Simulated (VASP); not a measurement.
# BaO2 (I4/mmm) in VASP: single point with r2SCAN

Aim: the single point of BaO2 with r2SCAN.

All numbers are computed with VASP 6.6.1; they aren't measurements. Logs are shortened: lines on timing, memory, paths and dates and some standing lists are left out, and cuts for length are marked.

## Step 1: Starting point

The structure is tetragonal, space group I4/mmm (No. 139). Conventional cell: a = 3.802 Å, b = 3.802 Å, c = 6.779 Å, α = 90.00°, β = 90.00°, γ = 90.00°. Ba (site symmetry 4/mmm) has 10 O at 2.65 to 2.79 Å as nearest neighbours. O (site symmetry 4mm) has 1 O at 1.48 Å as nearest neighbours.

## Step 2: Single point, r2SCAN

The input, POSCAR:

```
BaO2
1.0
   -1.9008000000      1.9008000000      3.3893000000
    1.9008000000     -1.9008000000      3.3893000000
    1.9008000000      1.9008000000     -3.3893000000
Ba O
1 2
Direct
    0.0000000000      0.0000000000      0.0000000000
    0.3907000000      0.3907000000      0.0000000000
    0.6093000000      0.6093000000      0.0000000000
```

The input, INCAR.step1:

```
SYSTEM = BaO2
PREC     = Accurate       ! precision mode
ENCUT    = 520            ! plane-wave cutoff, eV
ISMEAR   = 0              ! smearing method
SIGMA    = 0.1            ! smearing width, eV
LREAL    = .FALSE.        ! projectors in reciprocal space
LASPH    = .TRUE.         ! aspherical terms in the spheres
NELM     = 100            ! most SCF steps
NBANDS   = 18             ! bands
GGA      = PE             ! functional
ALGO     = Normal         ! electronic algorithm
EDIFF    = 1E-4           ! SCF threshold, eV
LWAVE    = .TRUE.         ! write WAVECAR
LCHARG   = .FALSE.        ! write CHGCAR
```

The input, INCAR.step2:

```
SYSTEM = BaO2
PREC     = Accurate       ! precision mode
ENCUT    = 520            ! plane-wave cutoff, eV
EDIFF    = 1E-6           ! SCF threshold, eV
ISMEAR   = 0              ! smearing method
SIGMA    = 0.1            ! smearing width, eV
LREAL    = .FALSE.        ! projectors in reciprocal space
LASPH    = .TRUE.         ! aspherical terms in the spheres
NELM     = 100            ! most SCF steps
ALGO     = Normal         ! electronic algorithm
ISIF     = 2              ! what is computed and relaxed
LWAVE    = .FALSE.        ! write WAVECAR
LCHARG   = .TRUE.         ! write CHGCAR
METAGGA  = R2SCAN         ! meta-GGA
LMIXTAU  = .TRUE.       
LELF     = .TRUE.         ! ELF
LVHAR    = .TRUE.       
NBANDS   = 18             ! bands
ISTART   = 1
```

The input, KPOINTS:

```
regular mesh
0
G
  6 6 6
  0 0 0
```

Potentials or basis: VASP PAW PBE potentials, release 64 (Ba_sv, O).

The run is started by

```console
$ cat potpaw_PBE.64/Ba_sv/POTCAR potpaw_PBE.64/O/POTCAR > POTCAR
$ cp INCAR.step1 INCAR
$ mpirun -np 1 vasp_std > vasp.out
$ cp INCAR.step2 INCAR
$ mpirun -np 1 vasp_std > vasp.out
```

OUTCAR:

```text
SYSTEM = BaO2
   PREC = Accurate
   ENCUT = 520
   EDIFF = 1E-6
   ISMEAR = 0
   LREAL = .FALSE.
   LASPH = .TRUE.
   NELM = 100
   ISIF = 2
   METAGGA = R2SCAN
   ISTART = 1

 ion  position               nearest neighbor table
   1  0.000  0.000  0.000-   2 2.65   3 2.65   3 2.79   3 2.79   3 2.79   2 2.79   2 2.79   2 2.79
                             3 2.79   2 2.79
   2  0.391  0.391  0.000-   3 1.48   1 2.65   1 2.79   1 2.79   1 2.79   1 2.79
   3  0.609  0.609  0.000-   2 1.48   1 2.65   1 2.79   1 2.79   1 2.79   1 2.79

  LATTYP: Found a body centered tetragonal cell.
 ALAT       =     3.8016000000
 C/A-ratio  =     1.7830913300

  Lattice vectors:

 A1 = (  -1.9008000000,   1.9008000000,   3.3893000000)
 A2 = (   1.9008000000,  -1.9008000000,   3.3893000000)
 A3 = (   1.9008000000,   1.9008000000,  -3.3893000000)

Analysis of symmetry for initial positions (statically):
=====================================================================
 Subroutine PRICEL returns:
 Original cell was already a primitive cell.

 Routine SETGRP: Setting up the symmetry group for a
 body centered tetragonal supercell.

 Subroutine GETGRP returns: Found 16 space group operations
 (whereof 16 operations were pure point group operations)
 out of a pool of 16 trial point group operations.

The static configuration has the point symmetry D_4h.

Analysis of symmetry for dynamics (positions and initial velocities):
=====================================================================
 Subroutine PRICEL returns:
 Original cell was already a primitive cell.

 Routine SETGRP: Setting up the symmetry group for a
 body centered tetragonal supercell.

 Subroutine GETGRP returns: Found 16 space group operations
 (whereof 16 operations were pure point group operations)
 out of a pool of 16 trial point group operations.

The dynamic configuration has the point symmetry D_4h.

 Subroutine INISYM returns: Found 16 space group operations
 (whereof 16 operations are pure point group operations),
 and found     1 'primitive' translations

----------------------------------------------------------------------------------------

                                     Primitive cell

  volume of cell :      48.9827

  direct lattice vectors                    reciprocal lattice vectors
    -1.900800000  1.900800000  3.389300000     0.000000000  0.263047138  0.147523087
     1.900800000 -1.900800000  3.389300000     0.263047138  0.000000000  0.147523087
     1.900800000  1.900800000 -3.389300000     0.263047138  0.263047138  0.000000000

  length of vectors
     4.325902885  4.325902885  4.325902885     0.301590547  0.301590547  0.372004830

  position of ions in fractional coordinates (direct lattice)
     0.000000000  0.000000000  0.000000000
     0.390700000  0.390700000  0.000000000
     0.609300000  0.609300000  0.000000000

  ion indices of the primitive-cell ions
   primitive index   ion index
                 1           1
                 2           2
                 3           3

----------------------------------------------------------------------------------------

 KPOINTS: regular mesh

Automatic generation of k-mesh.
 Grid dimensions read from file:
 generate k-points for:    6    6    6

 Generating k-lattice:

  Cartesian coordinates                     Fractional coordinates (reciprocal lattice)
     0.000000000  0.043841190  0.024587181     0.166666667  0.000000000 -0.000000000
     0.043841190  0.000000000  0.024587181     0.000000000  0.166666667 -0.000000000
     0.043841190  0.043841190  0.000000000     0.000000000  0.000000000  0.166666667

  Length of vectors
     0.050265091  0.050265091  0.062000805

  Shift w.r.t. Gamma in fractional coordinates (k-lattice)
     0.000000000  0.000000000  0.000000000

 Subroutine IBZKPT returns following result:
 ===========================================

 Found     30 irreducible k-points:

 Following reciprocal coordinates:
            Coordinates               Weight
  0.000000  0.000000  0.000000      1.000000
  0.166667  0.000000  0.000000      8.000000
  0.333333  0.000000  0.000000      8.000000
  0.500000  0.000000  0.000000      4.000000
  0.166667  0.166667  0.000000      8.000000
  0.333333  0.166667  0.000000     16.000000
[... 16 lines left out ...]
 -0.333333 -0.333333  0.166667      8.000000
 -0.166667 -0.333333  0.166667      8.000000
 [... further k-points ...]
   k-points           NKPTS =     30   k-points in BZ     NKDIM =     30   number of bands    NBANDS=     18
   number of dos      NEDOS =    301   number of ions     NIONS =      3
   total plane-waves  NPLWV =  32768
   dimension x,y,z NGX =    32 NGY =   32 NGZ =   32
   dimension x,y,z NGXF=    64 NGYF=   64 NGZF=   64
   ions per type =               1   2
   NGX,Y,Z   is equivalent  to a cutoff of  12.30, 12.30, 12.30 a.u.
   NGXF,Y,Z  is equivalent  to a cutoff of  24.60, 24.60, 24.60 a.u.
 SYSTEM =  BaO2
   PREC   = accura    normal or accurate (medium, high low for compatibility)
   ISTART =      1    job   : 0-new  1-cont  2-samecut
   ICHARG =      0    charge: 1-file 2-atom 10-const
   ISPIN  =      1    spin polarized calculation?
   LNONCOLLINEAR =      F non collinear calculations
   LSORBIT =      F    spin-orbit coupling
   LASPH  =      T    aspherical Exc in radial PAW
   ENCUT  =  520.0 eV  38.22 Ry    6.18 a.u.   8.04  8.04  8.04*2*pi/ulx,y,z
   NELM   =    100;   NELMIN=  2; NELMDL=  0     # of ELM steps
   EDIFF  = 0.1E-05   stopping-criterion for ELM
   LREAL  =      F    real-space projection
   EDIFFG = 0.1E-04   stopping-criterion for IOM
   NSW    =      0    number of steps for IOM
   IBRION =     -1    ionic relax: 0-MD 1-quasi-New 2-CG
   NFREE  =      0    steps in history (QN), initial steepest desc. (CG)
   ISIF   =      2    stress and relaxation
   ISYM   =      2    0-nonsym 1-usesym 2-fastsym
   POTIM  = 0.5000    time-step for ionic-motion
   TEBEG  =    0.0;   TEEND  =   0.0 temperature during run
   PSTRESS=    0.0 pullay stress
   NELECT =      22.0000    total number of electrons
   NUPDOWN=      -1.0000    fix difference up-down
   EMIN   =  10.00;   EMAX   =-10.00  energy-range for DOS
   EFERMI =   0.00;   METHOD = LEGACY
   ISMEAR =     0;   SIGMA  =   0.10  broadening in eV -4-tet -1-fermi 0-gaus
   EFERMI_NEDOS =   21; number of points for ismear=-14 and -15
   IALGO  =     38    algorithm
   IMIX   =      4    mixing-type and parameters
     AMIX     =   0.40;   BMIX     =  1.00
     AMIX_MAG =   1.60;   BMIX_MAG =  1.00
  volume/ion in A,a.u.               =      16.33       110.18
  Fermi-wavevector in a.u.,A,eV,Ry     =   1.253723  2.369192 21.385913  1.571820
  Thomas-Fermi vector in A             =   2.387562
   LORBIT       =      0    0 simple, 1 ext, 2 COOP (PROOUT), +10 PAW based schemes
   METAGGA = R2SCAN    functional components
   LHFCALC =     F    Hartree Fock is set to
   AEXX    =    0.0000 exact exchange contribution
   IVDW    =     0    specifies the selected vdW correction
   LEPSILON=     F    determine dielectric tensor
   LRPA    =     F    only Hartree local field effects (RPA)
 non-spin polarized calculation
 Gauss-broadening in eV      SIGMA  =   0.10
  energy-cutoff  :      520.00
  volume of cell :       48.98
 maximum number of plane-waves:      1335
   NGX = 17   NGY = 17   NGZ = 17

 number of electron      21.9999997 magnetization

 Free energy of the ion-electron system (eV)
  ---------------------------------------------------
  ext. energy  EPLUGINS =         0.00000000
  ---------------------------------------------------
  free energy    TOTEN  =       -44.51239469 eV

  energy without entropy =      -44.51239469  energy(sigma->0) =      -44.51239469

 E-fermi :   2.6397     XC(G=0): -10.5767

 val. band max:        2.1881568741   @ k =   0.5000   0.5000   0.5000
 cond. band min:       4.7806549593   @ k =   0.5000   0.5000   0.5000
 fundamental gap:      2.5924980852
 Fermi energy:         2.6397024360

 k-point     1 :       0.0000    0.0000    0.0000
  band No.  band energies     occupation
      1     -24.8209      2.00000
      2     -19.4650      2.00000
      3     -13.0129      2.00000
      4      -9.0681      2.00000
      5      -9.0599      2.00000
      6      -9.0599      2.00000
[... 10 lines left out ...]
     17      10.6812      0.00000
     18      10.6812      0.00000

 k-point     2 :       0.1667    0.0000    0.0000
  band No.  band energies     occupation
      1     -24.7460      2.00000
      2     -19.5688      2.00000
      3     -13.0563      2.00000
      4      -9.2078      2.00000
      5      -9.1362      2.00000
      6      -9.0143      2.00000
[... 10 lines left out ...]
     17      10.7618      0.00000
     18      10.9735      0.00000

 k-point     3 :       0.3333    0.0000    0.0000
  band No.  band energies     occupation
      1     -24.5863      2.00000
      2     -19.7873      2.00000
      3     -13.1426      2.00000
      4      -9.4530      2.00000
      5      -9.2762      2.00000
      6      -8.9161      2.00000
[... 10 lines left out ...]
     17      11.8969      0.00000
     18      12.2831      0.00000

 k-point     4 :       0.5000    0.0000    0.0000
  band No.  band energies     occupation
      1     -24.5008      2.00000
      2     -19.9027      2.00000
      3     -13.1855      2.00000
      4      -9.5628      2.00000
      5      -9.3403      2.00000
      6      -8.8631      2.00000
[... 10 lines left out ...]
     17      12.4985      0.00000
     18      13.3738      0.00000

 k-point     5 :       0.1667    0.1667    0.0000
  band No.  band energies     occupation
      1     -24.6602      2.00000
      2     -19.6643      2.00000
      3     -13.1141      2.00000
      4      -9.4202      2.00000
      5      -9.3902      2.00000
      6      -8.9775      2.00000
[... 10 lines left out ...]
     17      11.4291      0.00000
     18      12.1953      0.00000

 k-point     6 :       0.3333    0.1667    0.0000
  band No.  band energies     occupation
      1     -24.5236      2.00000
      2     -19.8135      2.00000
      3     -13.2121      2.00000
      4      -9.6091      2.00000
      5      -9.4760      2.00000
      6      -9.0956      2.00000
[... 307 lines left out ...]
 k-point    21 :      -0.3333    0.5000    0.1667
  band No.  band energies     occupation
      1     -24.4818      2.00000
      2     -19.8208      2.00000
      3     -13.6414      2.00000
      4      -9.7314      2.00000
      5      -9.0680      2.00000
      6      -8.8535      2.00000
[... 10 lines left out ...]
     17      12.0638      0.00000
     18      14.5091      0.00000

 k-point    22 :      -0.1667    0.5000    0.1667
  band No.  band energies     occupation
      1     -24.5284      2.00000
      2     -19.8288      2.00000
      3     -13.4655      2.00000
      4      -9.3608      2.00000
      5      -9.2178      2.00000
      6      -8.9911      2.00000
[... 10 lines left out ...]
     17      12.0839      0.00000
     18      13.8235      0.00000

 k-point    23 :      -0.3333   -0.3333    0.1667
  band No.  band energies     occupation
      1     -24.5760      2.00000
      2     -19.7235      2.00000
      3     -13.5857      2.00000
      4      -9.5464      2.00000
      5      -9.1012      2.00000
      6      -9.0222      2.00000
[... 10 lines left out ...]
     17      11.6555      0.00000
     18      13.5810      0.00000

 k-point    24 :      -0.1667   -0.3333    0.1667
  band No.  band energies     occupation
      1     -24.6630      2.00000
      2     -19.6484      2.00000
      3     -13.3279      2.00000
      4      -9.3703      2.00000
      5      -9.2412      2.00000
      6      -9.1209      2.00000
[... 10 lines left out ...]
     17      11.0219      0.00000
     18      12.6283      0.00000

 [... further k-points ...]

------------------------ aborting loop because EDIFF is reached ----------------------------------------

  FORCE on cell =-STRESS in cart. coord.  units (eV):
  Direction    XX          YY          ZZ          XY          YZ          ZX
  --------------------------------------------------------------------------------------
  -------------------------------------------------------------------------------------
  Total        0.8493009      0.8493009      1.4239107      0.0000000      0.0000000      0.0000000
  in kB       27.7798135     27.7798135     46.5747445      0.0000000      0.0000000      0.0000000
  external PRESSURE =      34.0447905 kB  Pullay stress =       0.0000000 kB

 VOLUME and BASIS-vectors are now :
 -----------------------------------------------------------------------------
  energy-cutoff  :      520.00
  volume of cell :       48.98
      direct lattice vectors                 reciprocal lattice vectors
    -1.900800000  1.900800000  3.389300000     0.000000000  0.263047138  0.147523087
     1.900800000 -1.900800000  3.389300000     0.263047138  0.000000000  0.147523087
     1.900800000  1.900800000 -3.389300000     0.263047138  0.263047138  0.000000000

 POSITION                                       TOTAL-FORCE (eV/Angst)
 -----------------------------------------------------------------------------------
      0.00000      0.00000      0.00000         0.000000      0.000000     -0.000000
      0.00000      0.00000      2.64840        -0.000000     -0.000000     -0.177779
      0.00000      0.00000      4.13020        -0.000000     -0.000000      0.177779
 -----------------------------------------------------------------------------------
    total drift:                                0.000000      0.000000     -0.000000

  FREE ENERGIE OF THE ION-ELECTRON SYSTEM (eV)
  ---------------------------------------------------
  free  energy   TOTEN  =       -44.5123946873 eV

  energy  without entropy=      -44.5123946873  energy(sigma->0) =      -44.51239469
```

It took 60 s on 1 thread of Intel Xeon Platinum 8559C (Emerald Rapids), shared host; peak memory 0.19 GiB.

What came out:

```
Free energy            : -44.5124 eV
Pressure               : 3.4 GPa
Largest force          : 0.178 eV/Å
Band gap on the k mesh : 2.59 eV, direct
```

Forces on the atoms (eV/Å):
```
Ba   0.000  0.000  0.000
O    0.000  0.000 -0.178
O    0.000  0.000  0.178
```

Levels at points of the mesh, in eV from the valence-band top:
```
           k point  band 9  band 10  band 11  band 12  band 13  band 14
(0.00, 0.00, 0.00)   -3.59    -1.17    -1.17     3.79     5.40     5.94
(0.50, 0.00, 0.00)   -4.70    -0.45    -0.33     3.73     5.55     6.58
(0.50, 0.50, 0.00)   -3.22    -2.27    -0.24     5.63     6.91     7.31
(0.50, 0.50, 0.50)   -3.58     0.00     0.00     2.59     5.08     6.69
```

Caveat: the PAW data sets were made with another functional, which shifts forces and pressure a little; spin-orbit coupling is left out, which moves the levels of the heavy elements.
